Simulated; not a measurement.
Single sheet of NiO2:

```yaml
crystal:
  lattice:
    - [2.80487, 0.00000, 0.00000]
    - [-1.40244, 2.42907, 0.00000]
    - [0.00000, 0.00000, 29.81921]
  periodic: [true, true, false]
  atoms:
    - { symbol: O, position: [0.99739, 0.99479, 0.46783] }
    - { symbol: Ni, position: [0.33073, 0.66145, 0.50000] }
    - { symbol: O, position: [0.66406, 0.32812, 0.53217] }
```

These are results of DFT PBE+U+D3(BJ), scalar-relativistic, plane waves, PAW, not measurements. Cutoff 420 eV; k points 12×12×1 on the computed 6-atom cell (Γ-centred); Gaussian smearing, width 0.02 eV; U_eff Ni 6.20 eV on the d shells (Löwdin-orthogonalised atomic orbitals); no spin polarisation. The sheet is isolated along c (Coulomb cut-off).

Two copies are stacked at this cell; shifts count in fractions of a and b, turns are about the origin, and heights relax. Binding counts from two free sheets, negative where bound; one atom of each layer keeps its place in the plane.

Q: What binding, spacing and gap does each stacking have?

A:
| stacking | binding (meV/Å²) | centre to centre (Å) | between outer atoms (Å) | gap (mesh and path) |
| --- | --- | --- | --- | --- |
| Upper layer shifted by (0, 0) | -18.2 | 4.51 | 2.59 | 1.56 eV |
| Upper layer shifted by (0.333, 0.667) | -18.1 | 4.54 | 2.62 | 1.58 eV |
| Upper layer shifted by (0.667, 0.333) | -14.3 | 4.86 | 2.95 | 1.60 eV |
| Upper layer shifted by (0.5, 0) | -15.9 | 4.71 | 2.79 | 1.58 eV |
| Upper layer turned by 180 degrees and shifted by (0, 0) | -18.4 | 4.51 | 2.59 | 1.56 eV |
| Upper layer turned by 180 degrees and shifted by (0.333, 0.667) | -18.4 | 4.52 | 2.61 | 1.57 eV |
| Upper layer turned by 180 degrees and shifted by (0.667, 0.333) | -14.1 | 4.88 | 2.96 | 1.60 eV |
| Upper layer turned by 180 degrees and shifted by (0.5, 0) | -15.7 | 4.72 | 2.80 | 1.58 eV |

Wall time of the runs, where recorded: PBE+U+D3(BJ) cell relaxation (2 runs, 3 atoms), 28 s to 2.1 min each on 1 to 2 threads; PBE+U+D3(BJ) relaxation (8 runs, 6 atoms), 77 s to 2.1 min each on 4 threads. They ran on various Arm Neoverse and Intel Xeon processors. Launch command of the longest: `dft run input.yaml --threads 1 --pin off --max-ram 2560MiB --backend cpu --events-out ev --progress --plain --runs-dir out`. This isn't a like-for-like benchmark. The hosts were shared, and the program was a development build.
